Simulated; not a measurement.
## Na2Te: the effect of functional

The system is Na2Te.

```
Te Na
1.0
     0.00000    3.68122    3.68122
     3.68122    0.00000    3.68122
     3.68122    3.68122    0.00000
Te Na
1 2
Direct
  0.00000 0.00000 0.00000
  0.75000 0.75000 0.75000
  0.25000 0.25000 0.25000
```

The cell isn't the ideal one: volume scaled by 1.02.

Alike in all runs:

- Program: an electronic-structure code
- Task: single point
- Potentials or basis: built-in PAW
- k mesh: 6 × 6 × 6
- Occupations: fermi-dirac, width 0.05 eV
- Spin: no spin polarisation

```csv
functional,cutoff,gap on the mesh (eV),pressure (GPa)
LDA,420 eV (not typed: the program's choice for these potentials),1.79,-1.9
PBEsol,420 eV (not typed: the program's choice for these potentials),?,?
r2SCAN,500 eV (not typed: the program's choice for these potentials),2.57,-0.7
```

Q: What does the run with functional PBEsol give?

A: gap on the mesh 1.90 eV; pressure -0.9 GPa.

Caveats: spin-orbit coupling is left out, which moves the levels of the heavy elements; the PAW data sets come from PBE, with cores solved anew for the run's functional, which leaves a small shift of forces and pressure.

Wall-clock times with 3 atoms in the input: LDA single point, 1.4 s; PBEsol single point, 1.5 s; r2SCAN single point, 3 s. They ran on 2 threads of Arm Neoverse V1. This isn't a like-for-like benchmark. The hosts were shared, so the times are rough. The program was a development build.
